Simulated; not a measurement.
# SCF log, TeRh

System: TeRh, an experimental structure (space group P6_3/mmc); the cell holds 4 atoms. Source: COD entry 4124647, which need not be the ambient phase.

Theory: DFT, PBE, PAW, plane waves, scalar-relativistic.

The input:

```yaml
crystal:
  lattice:
    - [3.98999941, 0.0, 0.0]
    - [-1.99499971, 3.45544085, 0.0]
    - [0.0, 0.0, 5.66]
  atoms:
    - { symbol: Te, position: [0.33333333, 0.66666667, 0.25] }
    - { symbol: Te, position: [0.66666667, 0.33333333, 0.75] }
    - { symbol: Rh, position: [0.0, 0.0, 0.0], spin: 1.0 }
    - { symbol: Rh, position: [0.0, 0.0, 0.5] }
magnetization:
  spin_polarized: true
hamiltonian:
  xc: pbe
  pseudopotentials: { kind: paw }
basis:
  ecutwfc: 420
kpoints:
  mp_grid: { grid: [6, 6, 4] }
scf:
  occupations: { method: fermi_dirac, width: 0.1 }
  lower_state_search: "off"
output:
  forces: true
  stress: true
```

What the program printed (shortened):

```
Pseudopotentials: kind: paw
Pseudopotential: Te, paw, valence charge 16, recommended cutoff 420 eV (normal), Te.paw
Pseudopotential: Rh, paw, valence charge 17, recommended cutoff 420 eV (normal), Rh.paw
Functional definition: PBE
Crystal: 4 atoms, lattice volume = 78.036 Å³
Basis set: ecut = 420 eV, 1543 PW (Γ), exchange–correlation on 54×54×80 points (8 copies of the dense FFT grid, shifted against one another)
Bands: 41, of which v1, the nominal top of the filled ones, is band 33 counted from 1 (32 counted from 0)
Symmetry: 12 space group operations
Space group: P-3m1 (ITA 164), of the structure as read, at distance tolerance 4.3e-5 Å
Magnetic group: BNS 164.85 (UNI 1315), of the structure as read, at distance tolerance 4.3e-5 Å
k-points: 24 of 144
Non-local potential: Te, projectors of the file, l = 0: 2, l = 1: 2, l = 2: 2, l = 3: 2
Non-local potential: Rh, projectors of the file, l = 0: 3, l = 1: 2, l = 2: 2, l = 3: 1
Initial density: superposition of atomic densities (chi_scale 0.1, normalization cell)
Starting moments: Σ|m| = 1 μB on 1 of 4 sites
Initial wavefunctions: pseudopotential atomic-orbital guess
Functional: x = pbe(κ = 0.804, μ = 0.2195149727645171), c = pbe(β = 0.06672455060314922)
iter 1 solved again at ethr=1.38e-3 eV; its pass at ethr=3.10e-3 eV (dr2=9.10e-1 eV) is discarded
SCF iter   1: F=—  HF=-26766.975746 eV  |F-HF|=—  |Δ(HF+E_count)|=         —  Δρ=3.56e-2 (↑3.56e-2 ↓2.92e-2)  dr2=9.17e-1  dr2_m=3.57e-1  M=0.266 μB ∫|m|=0.319 μB  β_m=0.30  ethr=1.38e-3  ⟨swp⟩=1.2  Hψ=9994  notcnv=0
preconditioner: auto → Kerker (q_TF=auto, 2.653 Å⁻¹)  [metal: Δε(μ)=0.042 eV  Ē_g=8.901 eV  σ=0.100 eV  W_gap=0.10  n_scr=22 (ndim 8)  ℏωp=23.0 eV  f_vac=0.000  D(μ)=2.61/eV (n_scr^D=22)]
spin=Collinear: Kerker preconditioning applied to the charge; magnetization (m = ρ↑ − ρ↓) channel mixes plain (no charge-response kernel on spin).
SCF iter   2: F=—  HF=-26766.912599 eV  |F-HF|=—  |Δ(HF+E_count)|=   6.31e-2  Δρ=2.57e-2 (↑2.57e-2 ↓2.28e-2)  dr2=5.43e-1  dr2_m=2.12e-1  M=0.212 μB ∫|m|=0.260 μB  β_m=0.30  ethr=1.38e-3  ⟨swp⟩=2.0  Hψ=2143  notcnv=0
SCF iter   3: F=—  HF=-26766.814486 eV  |F-HF|=—  |Δ(HF+E_count)|=   9.81e-2  Δρ=1.53e-2 (↑1.25e-2 ↓1.53e-2)  dr2=1.07e-1  dr2_m=1.23e-1  M=0.178 μB ∫|m|=0.218 μB  β_m=0.30  ethr=8.22e-4  ⟨swp⟩=2.5  Hψ=3279  notcnv=0
SCF iter   4: F=—  HF=-26766.813001 eV  |F-HF|=—  |Δ(HF+E_count)|=   1.48e-3  Δρ=1.03e-2 (↑1.03e-2 ↓1.03e-2)  dr2=7.37e-3  dr2_m=7.30e-2  M=0.152 μB ∫|m|=0.185 μB  β_m=0.30  ethr=1.62e-4  ⟨swp⟩=2.1  Hψ=2586  notcnv=0  defer=3
SCF iter   5: F=—  HF=-26766.822739 eV  |F-HF|=—  |Δ(HF+E_count)|=   9.74e-3  Δρ=8.08e-3 (↑8.08e-3 ↓8.08e-3)  dr2=4.42e-3  dr2_m=4.48e-2  M=0.124 μB ∫|m|=0.152 μB  β_m=0.30  ethr=1.12e-5  ⟨swp⟩=1.1  Hψ=2234  notcnv=0  defer=4
SCF iter   6: F=—  HF=-26766.830302 eV  |F-HF|=—  |Δ(HF+E_count)|=   7.56e-3  Δρ=6.35e-3 (↑6.35e-3 ↓6.14e-3)  dr2=4.48e-4  dr2_m=2.77e-2  M=0.101 μB ∫|m|=0.125 μB  β_m=0.30  ethr=6.70e-6  ⟨swp⟩=2.1  Hψ=3140  notcnv=0  defer=4
SCF iter   7: F=—  HF=-26766.833971 eV  |F-HF|=—  |Δ(HF+E_count)|=   3.67e-3  Δρ=4.98e-3 (↑4.91e-3 ↓4.98e-3)  dr2=1.94e-4  dr2_m=1.74e-2  M=0.082 μB ∫|m|=0.103 μB  β_m=0.30  ethr=6.79e-7  ⟨swp⟩=2.0  Hψ=3169  notcnv=0  defer=4
SCF iter   8: F=—  HF=-26766.836338 eV  |F-HF|=—  |Δ(HF+E_count)|=   2.37e-3  Δρ=3.93e-3 (↑3.93e-3 ↓3.90e-3)  dr2=9.54e-5  dr2_m=1.09e-2  M=0.067 μB ∫|m|=0.085 μB  β_m=0.30  ethr=2.94e-7  ⟨swp⟩=2.0  Hψ=3144  notcnv=0  defer=4
[... 1 iterations left out ...]
Mixer restart at iter 9: flushing history
spin-set hold released at iteration 9 (site moments contracting): the magnetisation degrees of freedom join the quasi-Newton model from the next iteration; the mixer history was flushed
SCF iter  10: F=—  HF=-26766.838898 eV  |F-HF|=—  |Δ(HF+E_count)|=   9.74e-4  Δρ=2.49e-3 (↑2.47e-3 ↓2.49e-3)  dr2=1.40e-5  dr2_m=4.40e-3  M=0.045 μB ∫|m|=0.057 μB  β_m=0.56  ethr=4.15e-8  ⟨swp⟩=2.1  Hψ=3384  notcnv=0  defer=4
SCF iter  11: F=—  HF=-26766.840690 eV  |F-HF|=—  |Δ(HF+E_count)|=   1.79e-3  Δρ=4.80e-4 (↑4.80e-4 ↓3.86e-4)  dr2=1.34e-5  dr2_m=1.34e-4  M=0.010 μB ∫|m|=0.013 μB  β_m=0.74  ethr=2.13e-8  ⟨swp⟩=3.1  Hψ=4189  notcnv=0  defer=5
SCF iter  12: F=—  HF=-26766.840767 eV  |F-HF|=—  |Δ(HF+E_count)|=   7.74e-5  Δρ=1.21e-4 (↑8.86e-5 ↓1.21e-4)  dr2=3.15e-5  dr2_m=3.67e-6  M=0.002 μB ∫|m|=0.003 μB  β_m=0.71  ethr=2.03e-8  ⟨swp⟩=2.2  Hψ=3575  notcnv=0  defer=5
SCF iter  13: F=—  HF=-26766.840762 eV  |F-HF|=—  |Δ(HF+E_count)|=   5.40e-6  Δρ=5.64e-5 (↑5.64e-5 ↓5.26e-5)  dr2=5.09e-6  dr2_m=1.41e-6  M=0.001 μB ∫|m|=0.002 μB  β_m=0.79  ethr=2.03e-8  ⟨swp⟩=2.1  Hψ=2693  notcnv=0  defer=5
SCF iter  14: F=—  HF=-26766.840763 eV  |F-HF|=—  |Δ(HF+E_count)|=   8.60e-7  Δρ=2.29e-5 (↑2.29e-5 ↓1.31e-5)  dr2=6.02e-7  dr2_m=1.34e-7  M=0.000 μB ∫|m|=0.001 μB  β_m=0.69  ethr=7.71e-9  ⟨swp⟩=2.1  Hψ=2468  notcnv=0  defer=5
iter 15 did not close the SCF: its close was put off for a magnetic moment that had not settled (scf_convergence_deferred on its scf_iter line)
SCF iter  15: F=-26766.840763 eV  HF=-26766.840763 eV  |F-HF|=9.78e-9  |Δ(HF+E_count)|=   4.57e-8  Δρ=3.70e-6 (↑3.70e-6 ↓3.00e-6)  dr2=1.66e-8  dr2_m=5.48e-9  M=0.000 μB ∫|m|=0.000 μB  β_m=0.84  ethr=1.52e-10  ⟨swp⟩=2.7  Hψ=6911  notcnv=0
iter 16 did not close the SCF: its close was put off for a magnetic moment that had not settled (scf_convergence_deferred on its scf_iter line)
SCF iter  16: F=-26766.840763 eV  HF=-26766.840763 eV  |F-HF|=1.60e-9  |Δ(HF+E_count)|=   1.19e-8  Δρ=1.08e-6 (↑1.08e-6 ↓9.65e-7)  dr2=3.87e-9  dr2_m=2.02e-10  M=0.000 μB ∫|m|=0.000 μB  β_m=0.92  ethr=2.52e-11  ⟨swp⟩=2.0  Hψ=5622  notcnv=0
SCF iter  17: F=-26766.840763 eV  HF=-26766.840763 eV  |F-HF|=1.49e-10  |Δ(HF+E_count)|=   2.21e-9  Δρ=2.85e-7 (↑2.59e-7 ↓2.85e-7)  dr2=2.84e-10  dr2_m=1.46e-11  M=-0.000 μB ∫|m|=0.000 μB  ethr=5.86e-12  ⟨swp⟩=1.0  Hψ=4939  notcnv=0
WARN: the starting moments were not kept: the SCF closed with an absolute magnetisation of 4.3e-6 μB, where they sum to 1 μB in size (1 site). That is at most 0.1 of that sum. Measured as dr2_m measures the in/out step, that magnetisation stands 3.0e-12 eV from none, at or under the dr2_threshold of 1.0e-7 eV: it is no larger than a step whose dr2_m would equal this threshold. The system may hold no moment; this SCF shows only that its start led to no more than that. [...]
SCF 1 converged in 17 iterations: F = -26766.840763 eV  dr2 = 2.84e-10
  greatest PAW one-centre occupation: 1.000 electrons in one spin orbital (limit 2), on the Rh atom at site 3 (counted from 0), in its partial waves of l = 0
SCF converged after 17 iterations
Magnetization: -0.0000 μB (33.0000 up, 33.0000 down)
Absolute magnetization: 0.0000 μB (∫|ρ↑−ρ↓|, with the PAW one-centre terms)
Spin contamination: 0.0000 ħ² per cell (⟨S²⟩ above its minimum at these occupations)
Per-site moments (μB) at R_I (Å): [(-2.5651e-7, 1.1151), (-2.5651e-7, 1.1151), (-4.7254e-7, 1.1151), (-1.4750e-6, 1.1151)]
Free energy (F): -26766.840763 eV
Harris-Foulkes:  -26766.840763 eV  (|F-HF|=1.49e-10)
Internal energy: -26766.748175 eV  (E = F + TS)
E sigma→0 (E₀):  -26766.794469 eV
Entropy (-TS):   -0.092587 eV (-23.147 meV/atom)
Fermi energy:    16.785371 eV
--- Per-component energies (eV) ---
  E_band       = -656.196576
  E_kinetic    = 1520.303283
  E_local      = -5803.258845  (includes V_loc(G=0)·N_el)
  E_nonlocal   = 95.613469
  E_hartree    = 2805.916758
  E_xc         = -695.200518
  E_vxc        = -769.488413  (∫ρ·V_xc dr)
  E_paw        = -16504.467264  (= ΣΔE_a)
  E_vpaw       = -1311.200492  (= ΣTr[D̂ρ^β])
  E_aug_tail   = 0.001454  (compensation charges beyond the density's cutoff)
  E_ewald      = -8185.656513
  E_smearing   = -0.092587  (= −TS)
  E_closure    = 0.000000  (closes the sum)
  Σ components = -26766.840763   (vs F -26766.840763, Δ=0.00e0)
--- Forces (eV/Å), atoms counted from 1 ---
  atom   1  Te     0.00000000    -0.00000000     0.00000027
  atom   2  Te    -0.00000000     0.00000000    -0.00000027
  atom   3  Rh    -0.00000000    -0.00000000     0.00000000
  atom   4  Rh     0.00000000     0.00000000     0.00000000
  max |Σ_I F_I| component: 2.31e-18 eV/Å
--- Stress (GPa, compression-positive) ---
        6.002391       0.000000       0.000000
        0.000000       6.002391      -0.000000
        0.000000      -0.000000       5.767413
  P = ⅓ Tr σ = 5.9241 GPa (59.241 kbar)
```

The log names the space group P-3m1, not the crystal's P6_3/mmc, as the starting moments make like atoms unequal.

The program warns that the starting moments weren't kept.

The run took 6.2 s on 2 threads of Arm Neoverse V2, on a shared host, peak memory 0.42 GiB.
